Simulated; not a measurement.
Write the native input for the program that does the following.

```
Task                : band structure
Functional          : PBEsol
Potentials or basis : all-electron LAPW, inner shells corrected to Dirac's equation
Cutoff              : 413 eV (chosen from the basis error)
Basis error allowed : 0.002 eV/atom
k mesh              : 9 × 9 × 5
Occupations         : fermi-dirac, width 0.05 eV
Spin                : no spin polarisation
```

CuO:

```
Cu O
1.0
     2.87950    0.00000    0.00000
     0.03907    2.87928    0.00000
     0.01750    0.01724    5.17634
Cu O
2 2
Direct
  0.00000 0.50000 0.00000
  0.50000 0.00000 0.50000
  0.99842 0.00167 0.74989
  0.00158 0.99833 0.25011
```

The cell comes from a database or a generator and needn't be the stable form of this composition.

These files were run (other wordings do the same):

input.yaml

```yaml
crystal:
  lattice:
    - [2.8795009639, 0.0, 0.0]
    - [0.039072758, 2.8792794796, 0.0]
    - [0.0174953863, 0.0172449008, 5.1763391994]
  atoms:
    - { symbol: Cu, position: [0.0, 0.5, 0.0] }
    - { symbol: Cu, position: [0.5, 0.0, 0.5] }
    - { symbol: O, position: [0.99842397, 0.00167178, 0.7498871] }
    - { symbol: O, position: [0.00157603, 0.99832822, 0.2501129] }
kpoints:
  mp_grid: { grid: [9, 9, 5] }
  band_path:
    path:
      - [0.0, 0.0, 0.0]
      - [0.5, 0.5, 0.0]
      - [0.5009280546, 0.5009280546, 0.4940215567]
      - [0.5, 0.5, 0.5]
      - [0.5075950467, 0.4924049533, 0.5]
    npoints: 8
scf:
  occupations: { method: fermi_dirac, width: 0.05 }
hamiltonian:
  xc: pbesol
  pseudopotentials:
    kind: all_electron
    lapw: { basis_error: 0.002 }
    dirac_shells: { Cu: ["2p"] }
output:
  forces: true
  stress: true
  eigenvalues: true
```

Potentials or basis: all-electron LAPW, inner shells corrected to Dirac's equation.

Launch:

```bash
$ dft run input.yaml --threads 2 --pin off --max-ram 8192MiB --backend cpu --events-out ev --progress --plain --runs-dir out
```

Results of the run:

```json
{"Pressure": "-2.0 GPa", "Largest force": "0.013 eV/Å", "Band gap along the path": "none (metal or under the smearing width)"}
```

Caveat: the run has no spin polarisation; semilocal functionals often make such compounds metallic where correlation or magnetic order opens a gap, which also shifts bond lengths.

Run time: 67 s on 2 threads of Arm Neoverse V2, with other jobs on the host, peak memory 1.2 GiB.
